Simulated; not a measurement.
The system is SnSb (Stistaite).

```xyz
2
Lattice="2.1534 1.2433 3.5737 -2.1534 1.2433 3.5737 0.0000 -2.4865 3.5737" Properties=species:S:1:pos:R:3 pbc="T T T"
Sb    0.0053   -0.0236    5.3222
Sn   -0.0062   -0.0218   -0.0266
```

The cell isn't the ideal one: atoms moved at random, drawn with an rms of 0.05 Å.

Below is the output of the program for this cell. Logs are shortened: lines on timing, memory, paths and dates and some standing lists are left out, and cuts for length are marked.

```text
Warning: RAYON_NUM_THREADS=1 ignored (pool sized by the plan → 1); use --threads N
Engine: dft, aarch64-unknown-linux-gnu
Pseudopotentials: kind: paw, level: accurate
Pseudopotential: Sb, paw, valence charge 15, recommended cutoff 430 eV (normal), Sb.paw#accurate
Pseudopotential: Sn, paw, valence charge 22, recommended cutoff 770 eV (high), Sn.paw
Functional definition: PBE
  parameter kappa = 0.804
  parameter beta = 0.06672455060314922
  exchange = pbe_x(kappa = kappa, mu = beta*pi^2/3)
  correlation = pbe_c(beta = beta)
Crystal: 2 atoms, lattice volume = 57.408 Å³
Basis set: ecut = 770 eV, 2747 PW (Γ), exchange–correlation on 80×80×80 points (8 copies of the dense FFT grid, shifted against one another)
Bands: 23, of which v1, the nominal top of the filled ones, is band 19 counted from 1 (18 counted from 0)
Symmetry: 1 space group operations
Space group: P1 (ITA 1), of the structure as read, at distance tolerance 3.9e-5 Å
k-points: 112 of 216 (time reversal used)
Non-local potential: Sb, projectors of the file, l = 0: 3, l = 1: 3, l = 2: 3, l = 3: 2, l = 4: 1
Non-local potential: Sn, projectors of the file, l = 0: 3, l = 1: 3, l = 2: 3, l = 3: 2
PAW form: soft (Blöchl's): semilocal exchange-correlation on the pseudo side does not see the compensation charge
PAW one-centre angular grid: Sb, 590 points (default); XC on 64 Gauss nodes
PAW one-centre angular grid: Sn, 590 points (default); XC on 64 Gauss nodes
Initial density: superposition of atomic densities (chi_scale 0.1, normalization cell, long waves kept (reshape's long-wave potential 0.00 eV rms))
Initial wavefunctions: pseudopotential atomic-orbital guess
Functional: x = pbe(κ = 0.804, μ = 0.2195149727645171), c = pbe(β = 0.06672455060314922)
SCF iter   1: F=—  HF=-16209.750974 eV  |F-HF|=—  |Δ(HF+E_count)|=         —  Δρ=1.37e-2  dr2=8.84e-2  ethr=3.10e-3  ⟨swp⟩=5.7  Hψ=10657  notcnv=0
preconditioner: auto → Kerker (q_TF=auto, 2.536 Å⁻¹)  [metal: Δε(μ)=0.045 eV  Ē_g=17.560 eV  σ=0.100 eV  W_gap=0.24  n_scr=14 (ndim 8)  ℏωp=21.4 eV  f_vac=0.000  D(μ)=1.30/eV (n_scr^D=8)]
SCF iter   2: F=—  HF=-16209.749150 eV  |F-HF|=—  |Δ(HF+E_count)|=   1.82e-3  Δρ=8.99e-3  dr2=3.84e-2  ethr=2.39e-4  ⟨swp⟩=1.5  Hψ=3530  notcnv=0
SCF iter   3: F=—  HF=-16209.751044 eV  |F-HF|=—  |Δ(HF+E_count)|=   1.89e-3  Δρ=1.24e-3  dr2=9.35e-4  ethr=1.04e-4  ⟨swp⟩=2.0  Hψ=3107  notcnv=0
[... 45 lines left out ...]
SCF iter   3: F=—  HF=-16209.762047 eV  |F-HF|=—  |Δ(HF+E_count)|=  2.38e-10  Δρ=6.92e-7  dr2=1.73e-10  ethr=2.01e-12  ⟨swp⟩=2.0  Hψ=4653  notcnv=0
SCF iter   4: F=-16209.762047 eV  HF=-16209.762047 eV  |F-HF|=5.09e-11  |Δ(HF+E_count)|=  5.09e-11  Δρ=1.46e-7  dr2=6.85e-12  ethr=1.00e-12  ⟨swp⟩=5.0  Hψ=11337  notcnv=0
SCF 5 converged in 4 iterations: F = -16209.762047 eV  dr2 = 6.85e-12
relax step   5: F+E_penalty+E_count = -16209.76204717 eV  Δ(F+E_penalty+E_count) = -4.998e-6 eV  max|allowed force component| = 2.246e-4 eV/Å  Δτ_max = 0.0000 Å  P = -0.002 GPa  Ω = 59.177 Å³  stress off target by 1.40e-2 GPa  SCF on the basis re-selected at this cell (its energy is not comparable with the rows above)  (4 SCF iters)
basis re-selected at this cell: Δ(F+E_penalty+E_count) = -4.998e-6 eV, ΔP = +0.000 GPa vs the last step (what re-selecting the basis moved, of the pressure what is left beyond the Pulay correction that the steps carried, after the strain that the cell walked since its last selection, with what the two solves' SCF thresholds leave and, on support functions, any second-order correction that the steps lacked; it is no measure of the basis error at this ecutwfc). This SCF's stress stands 1.40e-2 GPa from its target on what of the cell is left free (relax.cell.stress_tol is 5.00e-2 GPa) and its largest allowed force component is 2.25e-4 eV/Å (relax.f_tol is 1.00e-2 eV/Å): within both
SCF converged after 4 iterations
Free energy (F): -16209.762047 eV
Harris-Foulkes:  -16209.762047 eV  (|F-HF|=5.09e-11)
Internal energy: -16209.754793 eV  (E = F + TS)
E sigma→0 (E₀):  -16209.758420 eV
Entropy (-TS):   -0.007254 eV (-3.627 meV/atom)
Fermi energy:    10.444252 eV
--- Per-component energies (eV) ---
  E_band       = -921.956092
  E_kinetic    = 1039.713521
  E_local      = -7028.326078  (includes V_loc(G=0)·N_el)
  E_nonlocal   = 795.287911
  E_hartree    = 2903.800689
  E_xc         = -611.350592
  E_vxc        = -396.418044  (∫ρ·V_xc dr)
  E_paw        = -8688.295030  (= ΣΔE_a, less E_core_relax)
  E_vpaw       = -1139.814835  (= ΣTr[D̂ρ^β], less what the cores' own moments, if any, meet on the grid)
  E_core_relax = -0.000023  (the energy of the cores' relaxation)
  E_aug_tail   = -0.000025  (compensation charges beyond the density's cutoff)
  E_ewald      = -4620.585165
  E_smearing   = -0.007254  (= −TS)
  E_closure    = 0.000000  (closes the sum)
  Σ components = -16209.762047   (vs F -16209.762047, Δ=0.00e0)
--- Forces (eV/Å), atoms counted from 1 ---
  atom   1  Sb    -0.00015138     0.00002048     0.00022450
  atom   2  Sn     0.00015155    -0.00002050    -0.00022468
  max |Σ_I F_I| component: 1.89e-7 eV/Å
--- Stress (GPa, compression-positive) ---
        0.003768      -0.001050       0.001650
       -0.001050       0.004213       0.000214
        0.001650       0.000214      -0.013808
  P = ⅓ Tr σ = -0.0019 GPa (-0.019 kbar)
--- Relaxed structure (4 steps of the walk, 4 accepted, 1 SCFs on fresh bases) ---
  F+E_penalty+E_count = -16209.76204717 eV   max|allowed force component| = 2.246e-4 eV/Å   (the final SCF, on the basis selected at the relaxed cell)
  cell:  # Å, volume = 59.1766 Å³
    - [2.186568287674378, 1.2624584154289074, 3.572783389867911]
    - [-2.1866902529829026, 1.2624123533421052, 3.572872906465138]
    - [-0.0001008735915839995, -2.524890469891306, 3.572835002044242]
  atoms:
    - { symbol: Sb, position: [0.49381955539443345, 0.49401820833384474, 0.5030441337086397] }
    - { symbol: Sn, position: [-0.00618655539443359, -0.005949208333844814, 0.003052866291360319] }
```

Q: Write the input and the command behind it.

A: Relaxation of cell and atoms with PBE, no spin polarisation. The files as run (others can give the same):

input.yaml
```yaml
crystal:
  lattice:
    - [2.1534146819, 1.2432745463, 3.5737473948]
    - [-2.1534146819, 1.2432745463, 3.5737473948]
    - [0.0, -2.4865490925, 3.5737473948]
  atoms:
    - { symbol: Sb, position: [0.49448, 0.492033, 0.502729] }
    - { symbol: Sn, position: [-0.006847, -0.003964, 0.003368] }
hamiltonian:
  xc: pbe
  pseudopotentials: { kind: paw, level: accurate }
kpoints:
  mp_grid: { grid: [6, 6, 6] }
scf:
  occupations: { method: gaussian, width: 0.1 }
output:
  forces: true
  stress: true
relax:
  f_tol: 0.01
  max_steps: 40
  cell: { stress_tol: 0.05 }
```

Potentials or basis: built-in PAW earlier set.
Run with:
```console
$ dft run input.yaml --threads 1 --pin off --max-ram 2560MiB --backend cpu --events-out ev --progress --plain --runs-dir out
```

Caveat: the plane-wave basis is chosen anew once the cell has moved, so the energies of steps on either side of that aren't comparable.

The PBE cell relaxation behind this (2 atoms in its input) took 2.3 min on one thread of Arm Neoverse V1, with a peak memory of 0.6 GiB. The host was shared, so the time is rough. The program was a development build.
